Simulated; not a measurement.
## MoPt2: the effect of target pressure

The system is MoPt2.

```
Pt Mo
1.0
    -1.37400    1.95750    4.11900
     1.37400   -1.95750    4.11900
     1.37400    1.95750   -4.11900
Pt Mo
2 1
Direct
  0.35300 0.35300 0.00000
  0.64700 0.64700 0.00000
  0.00000 0.00000 0.00000
```

Alike in all runs:

| Quantity | Value |
| --- | --- |
| Program | unnamed code |
| Task | relaxation of cell and atoms |
| Functional | PBEsol |
| Potentials or basis | all-electron LAPW, scalar-relativistic |
| Basis error allowed | 0.002 eV/atom |
| k mesh | 12 × 12 × 12 |
| Occupations | fermi-dirac, width 0.05 eV |
| Spin | no spin polarisation |

Each run relaxes the cell or the atoms first.

Problem. One run gave: relaxed volume 14.43 Å³/atom. Which target pressure did it use?
A. 0 GPa
B. 5 GPa
C. 10 GPa
D. 20 GPa

Solution. C.

| target pressure | relaxed volume (Å³/atom) |
| --- | --- |
| 0 GPa | 14.87 |
| 5 GPa | 14.64 |
| 10 GPa | 14.43 |
| 20 GPa | 14.05 |

Cost: 4 timed runs behind this (PBEsol cell relaxation; inputs of 3 atoms) needed 13 min of wall time each, on 2 threads of Arm Neoverse V2. The hosts were shared, and the program was a development build.
